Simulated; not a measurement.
Structures of KCaI3: which is lowest?

Plane-wave DFT with scalar-relativistic PAW potentials, cutoff 420 eV, Γ-centred meshes chosen by cell and gap, Gaussian smearing with energies taken to zero width. Every cell was relaxed (cell and atoms) in a run of its own, within the symmetry of its start. Functional: PBE.

Relaxed structures (starts from databases or built by putting these elements on another compound's sites):
A. P6_3/mmc, 10 atoms in the computed cell, a = 8.415 Å, c = 7.636 Å; sites (symmetry × multiplicity) K -6m2 × 2, Ca -3m. × 2, I mm2 × 6; start: built
B. Pm-3m, 5 atoms in the computed cell, a = 6.173 Å; sites (symmetry × multiplicity) K m-3m × 1, Ca m-3m × 1, I 4/mm.m × 3; start: built
C. Cmcm, 10 atoms in the computed cell, a = 4.616 Å, b = 15.466 Å, c = 11.762 Å; sites (symmetry × multiplicity) K m2m × 4, Ca 2/m.. × 4, I m.. × 8 + m2m × 4; start: database

Question: Rank them by energy. Could pressure change the order?

Answer:
```tsv
structure	group	E − E(lowest) (meV/atom)	V (Å³/atom)	gap on mesh (eV)
C	Cmcm	0.0	41.98	3.63
A	P6_3/mmc	60	46.83	3.11
B	Pm-3m	74	47.04	3.26
```

C is lowest, 60 meV/atom under A. The lowest is also the densest of these, so pressure wouldn't bring one of the others in at first order. Other structures may lie lower than all of these, and vibrations aren't counted.

Spin-orbit coupling is left out, which matters for the bands of heavy elements. The gap is read on a mesh, which can miss the band edges, so it can be too wide.

Timing: 3 timed runs behind this (PBE cell relaxation; inputs of 5 to 10 atoms) needed 22 s to 3 min of wall time each, on 1 to 2 threads of Arm Neoverse V1 or Intel Xeon 6975P-C (Granite Rapids). Launch command of the longest: `dft run input.yaml --threads 2 --pin off --max-ram 5120MiB --backend cpu --events-out ev --progress --plain --runs-dir out`. The hosts were shared, and the program was a development build.
